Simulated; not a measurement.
YTe: moving Te off its site

YTe, Fm-3m, a = 6.095 Å (as given, not relaxed at this level: -0.5 GPa). The structure is a COD entry; whether it is the stable form wasn't checked. The program: PBEsol, PAW, 420 eV, Γ-centred 14×14×14 mesh on 2 atoms, Gaussian smearing 0.15 eV; no spin polarisation.

```
Y Te
1.0
     0.00000    3.04750    3.04750
     3.04750    0.00000    3.04750
     3.04750    3.04750    0.00000
Y Te
1 1
Direct
  0.00000 0.00000 0.00000
  0.50000 0.50000 0.50000
```

Atom 2 (Te) moves by x along the unit vector (0.000, -0.707, -0.707), with its periodic images; all else is held. y is the free energy of the cell over the start, F the force along the path summed over the moved atoms. Symmetry makes y even in x.

| x (Å) | y (meV) | F (eV/Å) |
| --- | --- | --- |
| -0.200 | 118.0 | 1.19 |
| -0.100 | 29.3 | 0.59 |
| 0.000 | 0.0 | 0.00 |
| 0.025 | 1.8 | -0.15 |
| 0.050 | 7.3 | -0.29 |
| 0.075 | 16.5 | -0.44 |
| 0.125 | 45.9 | -0.74 |
| 0.150 | 66.1 | -0.89 |
| 0.175 | ? | ? |

**Question.** Fit y = c2 x² + c4 x⁴ to the energies of the other rows, give the force constant, and predict energy and force of the missing row.

**Answer.** Least squares on the rows shown. y = 2926 x² + 608.9 x⁴. The force constant is 2 c2 = 5.85 eV/Å² (for all images moving together, not for a lone atom). With two atoms in a cubic cell this is the optical mode at Γ (in a metal it hangs on mesh and smearing): ω = 521.5 √(2 c2/μ) = 174 cm⁻¹ for μ = 52.40 u. The force −dy/dx at the missing row is -1.04 eV/Å (computed -1.04). At x = 0.175 the fit asked for gives 90.2 meV. The run gave 90.2 meV, the same to the digits shown.

Time and hardware: 9 of the runs behind this (PBEsol single point; inputs of 2 atoms) needed 5.9 to 90 s of wall time each (median 59 s), on one thread of Arm Neoverse N1 or Arm Neoverse V2. Launch command: `dft run input.yaml --threads 1 --pin off --max-ram 2560MiB --backend cpu --events-out ev --progress --plain --runs-dir out`. The hosts were shared, and the program was a development build.
